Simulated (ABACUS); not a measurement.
# MnAu (P4/mmm) in ABACUS: reference runs

Aim: a first look at MnAu with PBE, on the cell as given and on a disturbed one.

All numbers are computed with ABACUS 3.10.1; they aren't measurements. Logs are shortened: lines on timing, memory, paths and dates and some standing lists are left out, and cuts for length are marked.

## (1) The crystal as given

Symmetry: P4/mmm, No. 123, tetragonal system. The conventional cell has a = 3.189 Å, b = 3.189 Å, c = 3.310 Å, α = 90.00°, β = 90.00°, γ = 90.00°. Au (site symmetry 4/mmm) is surrounded by 8 Mn at 2.80 Å and 4 Au at 3.19 Å. Mn (site symmetry 4/mmm) is surrounded by 8 Au at 2.80 Å and 4 Mn at 3.19 Å.

The cell comes from a database or a generator and needn't be the stable form of this composition.

## (2) Single point, PBE, collinear spin, ferromagnetic start

INPUT reads:

```
INPUT_PARAMETERS
suffix              MnAu
calculation         scf
basis_type          pw
pseudo_dir          ./
symmetry            1
dft_functional      pbe
ecutwfc             97
pseudo_rcut         10
nspin               2
nbands              23
ks_solver           dav
smearing_method     fd
smearing_sigma      0.00367493
scf_thr             1e-08
scf_nmax            100
mixing_type         broyden
mixing_beta         0.4
cal_force           1
cal_stress          1
kpar                4
```

STRU reads:

```
ATOMIC_SPECIES
Au 196.9666 Au.upf
Mn 54.9380 Mn.upf

LATTICE_CONSTANT
1.8897261246

LATTICE_VECTORS
3.1887250000 0.0000000000 0.0000000000
0.0000000000 3.1887250000 0.0000000000
0.0000000000 0.0000000000 3.3098630000

ATOMIC_POSITIONS
Direct

Au
0.0
1
0.0000000000 0.0000000000 0.0000000000 1 1 1 mag 0

Mn
0.0
1
0.5000000000 0.5000000000 0.5000000000 1 1 1 mag 4
```

KPT reads:

```
K_POINTS
0
Gamma
8 8 8 0 0 0
```

Potentials or basis: PseudoDojo NC SR 0.4.1 PBE standard, plane waves.

The run is started by

```
> OMP_NUM_THREADS=1 mpirun -np 4 abacus > log
```

running log:

```text
ABACUS v3.10.1

               Atomic-orbital Based Ab-initio Computation at UStc

 ------------------------------------------------------------------------------------

 READING GENERAL INFORMATION
                           global_out_dir = OUT.MnAu/
                           global_in_card = INPUT
                               pseudo_dir = ./
                              orbital_dir =
                                    DSIZE = 4
                                    GSIZE = 1
[... 5 lines left out ...]

 READING ATOM TYPE 1
                               atom label = Au
                      L=0, number of zeta = 1
                      L=1, number of zeta = 1
                      L=2, number of zeta = 1
             number of atom for this type = 1
               magnetization of element 1 = 0

 READING ATOM TYPE 2
                               atom label = Mn
                      L=0, number of zeta = 1
                      L=1, number of zeta = 1
                      L=2, number of zeta = 1
             number of atom for this type = 1
               magnetization of element 2 = 4

                        TOTAL ATOM NUMBER = 2
DIRECT COORDINATES
    atom                   x                   y                   z     mag                  vx                  vy                  vz
taud_Au1            0.0000000000        0.0000000000        0.0000000000  0.0000        0.0000000000        0.0000000000        0.0000000000
taud_Mn1            0.5000000000        0.5000000000        0.5000000000  4.0000        0.0000000000        0.0000000000        0.0000000000

                          Volume (Bohr^3) = 227.112
                             Volume (A^3) = 33.6545

 Lattice vectors: (Cartesian coordinate: in unit of a_0)
             +3.18872                  +0                  +0
                   +0            +3.18872                  +0
                   +0                  +0            +3.30986
 Reciprocal vectors: (Cartesian coordinate: in unit of 2 pi/a_0)
            +0.313605                  -0                  +0
                   -0           +0.313605                  -0
                   +0                  -0           +0.302127
 The esolver type has been set to : ksdft_pw

                PAO radial cut off (Bohr) = 10

 Read in pseudopotential file is Au.upf
                     pseudopotential type = NC
          exchange-correlation functional = PBE
                 nonlocal core correction = 1
                        valence electrons = 19
                                     lmax = 3
                           number of zeta = 4
                     number of projectors = 7
                           L of projector = 0
                           L of projector = 0
                           L of projector = 1
                           L of projector = 1
                           L of projector = 2
                           L of projector = 2
                           L of projector = 3
                PAO radial cut off (Bohr) = 10

 Read in pseudopotential file is Mn.upf
                     pseudopotential type = NC
          exchange-correlation functional = PBE
                 nonlocal core correction = 1
                        valence electrons = 15
                                     lmax = 2
                           number of zeta = 4
                     number of projectors = 6
                           L of projector = 0
                           L of projector = 0
                           L of projector = 1
                           L of projector = 1
                           L of projector = 2
                           L of projector = 2
     initial pseudo atomic orbital number = 20
 The readin total magnetization is 4

 SETUP THE ELECTRONS NUMBER
            electron number of element Au = 19
      total electron number of element Au = 19
            electron number of element Mn = 15
      total electron number of element Mn = 15
            AUTOSET number of electrons:  = 34
                           occupied bands = 17
                                   NBANDS = 23
                                   NLOCAL = 18

%%%%%%%%%%%%%%%%%%%%%%%%%%%%%%%%%%%%%%%%%%%%%%%%%%%%%%%%%%%%%%%%%%%%%%%%%%%%%%%%%%%%%%%%%%%%%%%%%%%%%%%%%%
 Warning: the number of valence electrons in pseudopotential > 11 for Au: [Xe] 4f14 5d10 6s1
 Warning: the number of valence electrons in pseudopotential > 7 for Mn: [Ar] 3d5 4s2
 Pseudopotentials with additional electrons can yield (more) accurate outcomes, but may be less efficient.
 If you're confident that your chosen pseudopotential is appropriate, you can safely ignore this warning.
%%%%%%%%%%%%%%%%%%%%%%%%%%%%%%%%%%%%%%%%%%%%%%%%%%%%%%%%%%%%%%%%%%%%%%%%%%%%%%%%%%%%%%%%%%%%%%%%%%%%%%%%%%

 SETUP THE PLANE WAVE BASIS
 energy cutoff for charge/potential (unit:Ry) = 388
            fft grid for charge/potential = [ 40, 40, 40 ]
                        fft grid division = [ 1, 1, 1 ]
        big fft grid for charge/potential = [ 40, 40, 40 ]
                                     nbxx = 64000
                                     nrxx = 64000

 SETUP PLANE WAVES FOR CHARGE/POTENTIAL
                    number of plane waves = 29315
                         number of sticks = 1117

 PARALLEL PW FOR CHARGE/POTENTIAL
     PROC   COLUMNS(POT)             PW
        1           1117          29315
 --------------- sum -------------------
        1           1117          29315
                            number of |g| = 1851
                                  max |g| = 35.0961
                                  min |g| = 0

----------- Double Check Mixing Parameters Begin ------------
mixing_type: broyden
mixing_beta: 0.4
mixing_gg0: 1
mixing_gg0_min: 0.1
mixing_beta_mag: 1.6
mixing_gg0_mag: 0
mixing_ndim: 8
----------- Double Check Mixing Parameters End ------------

 LATTICE VECTORS: (CARTESIAN COORDINATE: IN UNIT OF A0)
             +3.18872                  +0                  +0
                   +0            +3.18872                  +0
                   +0                  +0            +3.30986
                       right hand lattice = 1
                                   NORM_A = 3.18872
                                   NORM_B = 3.18872
                                   NORM_C = 3.30986
                           ALPHA (DEGREE) = 90
                           BETA  (DEGREE) = 90
                           GAMMA (DEGREE) = 90

 The lattice vectors have been changed (STRU_SIMPLE.cif)

(for optimal symmetric configuration:)
                             BRAVAIS TYPE = 5
                     BRAVAIS LATTICE NAME = 05. Tetrogonal P (simple)
                                    ibrav = 5
                                    IBRAV = 5
                                  BRAVAIS = SIMPLE TETROGONAL CELL
                       LATTICE CONSTANT A = 3.18872
                                C/A RATIO = 1.03799
Original cell was already a primitive cell.
                        ROTATION MATRICES = 16
              PURE POINT GROUP OPERATIONS = 16
                   SPACE GROUP OPERATIONS = 16
                              POINT GROUP = D_4h
               POINT GROUP IN SPACE GROUP = D_4h

 SETUP K-POINTS
                                    nspin = 2
                   Input type of k points = Monkhorst-Pack(Gamma)
                                   nkstot = 512
                       right hand lattice = 1
(for reciprocal lattice: )
                             BRAVAIS TYPE = 5
                     BRAVAIS LATTICE NAME = 05. Tetrogonal P (simple)
                                    ibrav = 5
                       right hand lattice = 1
(for k-lattice: )
                             BRAVAIS TYPE = 5
                     BRAVAIS LATTICE NAME = 05. Tetrogonal P (simple)
                                    ibrav = 5
                       right hand lattice = 1
                        ROTATION MATRICES = 16
                               nkstot_ibz = 75
K-POINTS REDUCTION ACCORDING TO SYMMETRY
     IBZ    DIRECT_X    DIRECT_Y    DIRECT_Z  WEIGHT  ibz2bz
       1  0.00000000  0.00000000  0.00000000  0.0020       0
       2  0.12500000  0.00000000  0.00000000  0.0078       1
       3  0.25000000  0.00000000  0.00000000  0.0078       2
       4  0.37500000  0.00000000  0.00000000  0.0078       3
       5  0.50000000  0.00000000  0.00000000  0.0039       4
       6  0.12500000  0.12500000  0.00000000  0.0078       9
[... 22 lines left out ...]
      29  0.50000000  0.37500000  0.12500000  0.0156      92
      30  0.50000000  0.50000000  0.12500000  0.0039     100
[... 45 further k points ...]

                               nkstot now = 75
[... K-POINTS DIRECT COORDINATES: 75 rows ...]

           k-point number in this process = 19
       minimum distributed K point number = 18
[... stars of the k points ...]
                             nks(nspin=2) = 38
                          nkstot(nspin=2) = 150

[... K-POINTS CARTESIAN COORDINATES: 38 rows ...]

[... K-POINTS DIRECT COORDINATES: 38 rows ...]

 SETUP PLANE WAVES FOR WAVE FUNCTIONS
     energy cutoff for wavefunc (unit:Ry) = 97
              fft grid for wave functions = [ 40, 40, 40 ]
                    number of plane waves = 4529
                         number of sticks = 325

 PARALLEL PW FOR WAVE FUNCTIONS
     PROC   COLUMNS(POT)             PW
        1            325           4529
 --------------- sum -------------------
        1            325           4529

 SETUP NONLOCAL PSEUDOPOTENTIALS IN PLANE WAVE BASIS
 Au non-local projectors:
 projector 1 L=0
 projector 2 L=0
 projector 3 L=1
 projector 4 L=1
 projector 5 L=2
 projector 6 L=2
 projector 7 L=3
 Mn non-local projectors:
 projector 1 L=0
 projector 2 L=0
 projector 3 L=1
 projector 4 L=1
 projector 5 L=2
 projector 6 L=2
      TOTAL NUMBER OF NONLOCAL PROJECTORS = 43

 Init Non-Local PseudoPotential table :
 Init Non-Local-Pseudopotential done.

                                     npwx = 3711

 Make real space PAO into reciprocal space.
       max mesh points in Pseudopotential = 1001
     dq(describe PAO in reciprocal space) = 0.01
                                    max q = 1186

 number of pseudo atomic orbitals for Au is 4
WARNING: norm of atomic wavefunction # 4 of atomic type Au is 0.999951, renormalized

 number of pseudo atomic orbitals for Mn is 4
WARNING: norm of atomic wavefunction # 4 of atomic type Mn is 0.999871, renormalized

 -------------------------------------------
 SELF-CONSISTENT
 -------------------------------------------
                                 init_chg = atomic

 PW ALGORITHM --------------- ION=   1  ELEC=   1--------------------------------

          total magnetism (Bohr mag/cell) = 3.77151
       absolute magnetism (Bohr mag/cell) = 3.79177
                        nelec for spin up = 18.8858
                      nelec for spin down = 15.1142

 Density error is 0.895404093523
                          Error Threshold = 0.01
----------------------------------------------------------
     Energy           Rydberg                 eV
----------------------------------------------------------
 E_KohnSham     -513.9001471973      -6991.9702049219
 E_Harris       -516.4545414587      -7026.7245218151
 E_Fermi        1.2344629566         16.7957301793
----------------------------------------------------------
[... 151 lines left out ...]
 Density error is 3.32907913466e-09
                          Error Threshold = 2.83659434392e-10
----------------------------------------------------------
     Energy           Rydberg                 eV
----------------------------------------------------------
 E_KohnSham     -514.2450806022      -6996.6632646595
 E_KS(sigma->0) -514.2447124096      -6996.6582551414
 E_Harris       -514.2453398594      -6996.6667920343
 E_band         -36.2956043884       -493.8270320361
 E_one_elec     -189.5841179009      -2579.4242537567
 E_Hartree      111.5530390769       1517.7569606629
 E_xc           -88.7891653557       -1208.0385695019
 E_Ewald        -347.4241000372      -4726.9473830276
 E_entropy(-TS) -0.0007363853        -0.0100190363
 E_descf        0.0000000000         0.0000000000
 E_exx          0.0000000000         0.0000000000
 E_Fermi        1.2566406163         17.0974727201
----------------------------------------------------------

 charge density convergence is achieved
 final etot is -6996.6632647 eV
 EFERMI = 17.09747272 eV

 STATE ENERGY(eV) AND OCCUPATIONS    NSPIN == 2
SPIN UP :
 1/19 kpoint (Cartesian) = 0.0000 0.0000 0.0000 (3711 pws)
       1       -89.0110     0.00195312
       2       -64.2660     0.00195312
       3       -40.3405     0.00195312
       4       -40.3302     0.00195312
       5       -40.3302     0.00195312
       6       -33.1501     0.00195312
[... 140 lines left out ...]
      22        23.5594    5.82932e-59
      23        28.7293        0.00000

[... levels at 32 further k points ...]

------------------------------------------------------------------------------------------
 TOTAL-FORCE (eV/Angstrom)
------------------------------------------------------------------------------------------
                       Au1         0.0000000000         0.0000000000         0.0000000000
                       Mn1         0.0000000000         0.0000000000         0.0000000000
------------------------------------------------------------------------------------------

----------------------------------------------------------------
 TOTAL-STRESS (KBAR)
----------------------------------------------------------------
        -6.8399761673         0.0000000000         0.0000000000
         0.0000000000        -6.8399761673         0.0000000000
        -0.0000000000        -0.0000000000       -10.7749756059
----------------------------------------------------------------
 TOTAL-PRESSURE: -8.151643 KBAR

 --------------------------------------------
 !FINAL_ETOT_IS -6996.6632646595044207 eV
 --------------------------------------------
```

It took 23 s on 4 MPI ranks of AMD EPYC 9R45 (Zen 5), shared host; peak memory 0.64 GiB.

Results:

```
Free energy            : -6996.6633 eV
Pressure               : -0.8 GPa
Band gap on the k mesh : none (metal or under the smearing width)
Net moment             : 4.17 μB per cell
Absolute moment        : 4.33 μB per cell
```

The run has no spin-orbit coupling, so splittings on Au are missing.

(Continued in part 2 of 2.)
